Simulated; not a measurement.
Relaxation of Ba2Bi3

Theory: DFT PBEsol, scalar-relativistic, plane waves, PAW. Run with 420 eV cutoff, 10×10×10 k-mesh, Gaussian smearing of 0.10 eV, no spin polarisation.

What was changed: relaxed at 8 GPa.

Spin–orbit coupling is left out, which can shift energies with elements as heavy as these.

Other phases may be more stable at this pressure.

Command:

```bash
dft run input.yaml --threads 1 --pin off --max-ram 2560MiB --backend cpu --events-out ev --progress --plain --runs-dir out
```

Input:

```yaml
crystal:
  lattice:
    - [-2.2699001897, 3.7239266686, 4.7791852245]
    - [2.2699001897, -3.7239266686, 4.7791852245]
    - [2.2699001897, 3.7239266686, -4.7791852245]
  atoms:
    - { symbol: Ba, position: [0.7217988757, 0.2217988757, 0.5] }
    - { symbol: Ba, position: [0.2782011243, 0.7782011243, 0.5] }
    - { symbol: Bi, position: [0.0, 0.0, 0.0] }
    - { symbol: Bi, position: [0.7056254802, 0.5, 0.2056254802] }
    - { symbol: Bi, position: [0.2943745198, 0.5, 0.7943745198] }
basis:
  ecutwfc: 420
kpoints:
  mp_grid: { grid: [10, 10, 10] }
hamiltonian:
  xc: pbesol
scf:
  occupations: { method: gaussian, width: 0.1 }
output:
  forces: true
  stress: true
  eigenvalues: true
relax:
  adjacent_minimum: "off"
  f_tol: 0.008
  max_steps: 50
  cell: { stress_tol: 0.08, p_target: 8.0 }
```

F is the free energy. Steps run on the plane waves of an earlier cell, but the last one, and at times one on the way, on a freshly chosen basis, so a repeated geometry can differ a little in energy. The relaxation lowers the enthalpy F + PV at the target pressure, so F itself can rise.

Steps:

| step | F − F(1) (eV) | largest force component (eV/Å) | V (Å³/atom) | P (GPa) |
| --- | --- | --- | --- | --- |
| 1 | 0.0000 | 0.029 | 32.319 | 7.59 |
| 2 | 0.0869 | 0.007 | 31.959 | 8.32 |
| 3 | 0.0519 | 0.005 | 32.095 | 8.01 |
| 4 | 0.0489 | 0.004 | 32.106 | 7.98 |
| 5 | 0.0490 | 0.004 | 32.106 | 7.98 |

Relaxed structure:

```xyz
5
Lattice="-2.2845 3.7119 4.7328 2.2845 -3.7119 4.7328 2.2845 3.7119 -4.7328" Properties=species:S:1:pos:R:3 pbc="T T T"
Ba    0.0000    3.7119    2.0843
Ba    2.2845    0.0000    2.6485
Bi    0.0000    0.0000    0.0000
Bi    0.0000    1.5337    4.7328
Bi    2.2845    2.1782    0.0000
```

The structure is orthorhombic, space group Immm (No. 71). The conventional cell has a = 4.569 Å, b = 7.424 Å, c = 9.466 Å, α = 90.00°, β = 90.00°, γ = 90.00°. Ba (site symmetry mm2) is surrounded by 8 Bi at 3.43 to 3.50 Å. Around Bi (site symmetry mmm) lie 4 Bi at 3.16 Å and 4 Ba at 3.50 Å. Bi (site symmetry m2m) is surrounded by 3 Bi at 3.07 to 3.16 Å and 6 Ba at 3.43 to 3.45 Å.

The run converged. The run took 5.4 min on 1 thread of Arm Neoverse V1, on a shared host, peak memory 0.98 GiB.